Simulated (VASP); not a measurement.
# Al2O3 in VASP: the effect of functional

Crystal: Al2O3.

```xyz
10
Lattice="2.3988 1.3849 4.4627 -2.3988 1.3849 4.4627 0.0000 -2.7699 4.4627" Properties=species:S:1:pos:R:3 pbc="T T T"
Al    0.0000    0.0000    9.2806
Al    0.0000    0.0000    4.1075
Al    0.0000    0.0000    6.6941
Al    0.0000    0.0000    0.0000
O    -0.6910   -1.2973    5.4640
O    -1.4690   -0.0502    7.9241
O     0.7780   -1.2471    7.9241
O    -0.7780    1.2471    5.4640
O     1.4690    0.0502    5.4640
O     0.6910    1.2973    7.9241
```

Measurements of this composition are mostly on another form, of space group No. 167.

Alike in all runs:

```yaml
Program: VASP 6.6.1
Task: band structure
Cutoff: 520 eV
k_mesh: 5 × 5 × 5
Occupations: fermi-dirac, width 0.05 eV
Spin: no spin polarisation
```

```tsv
functional	potentials or basis	gap on the mesh (eV)
LDA	VASP PAW LDA potentials, release 64 (Al, O)	5.99
PBE	VASP PAW PBE potentials, release 64 (Al, O)	6.07
PBEsol	VASP PAW PBE potentials, release 64 (Al, O)	5.97
RPBE	VASP PAW PBE potentials, release 64 (Al, O)	6.19
revPBE	VASP PAW PBE potentials, release 64 (Al, O)	6.17
BLYP	VASP PAW PBE potentials, release 64 (Al, O)	?
AM05	VASP PAW PBE potentials, release 64 (Al, O)	6.08
PW91	VASP PAW PBE potentials, release 64 (Al, O)	6.11
r2SCAN	VASP PAW PBE potentials, release 64 (Al, O)	6.95
SCAN	VASP PAW PBE potentials, release 64 (Al, O)	6.89
TPSS	VASP PAW PBE potentials, release 64 (Al, O)	6.22
```

Question: What does the run with functional BLYP give?

Answer: gap on the mesh 6.30 eV.

Cost: 11 timed runs behind this (inputs of 10 atoms) took 2.9 to 14 min of wall time each (median 4.5 min), on one MPI rank of Intel Xeon Platinum 8375C (Ice Lake). Among them: PBEsol band structure, 2.9 min; revPBE band structure, 3.8 min; LDA band structure, 3.9 min; PW91 band structure, 4.8 min; SCAN band structure, 11 min; r2SCAN band structure, 14 min. Launch command: `mpirun -np 1 vasp_std > vasp.out`. This isn't a like-for-like benchmark. The hosts were shared with other jobs, which can slow a run.
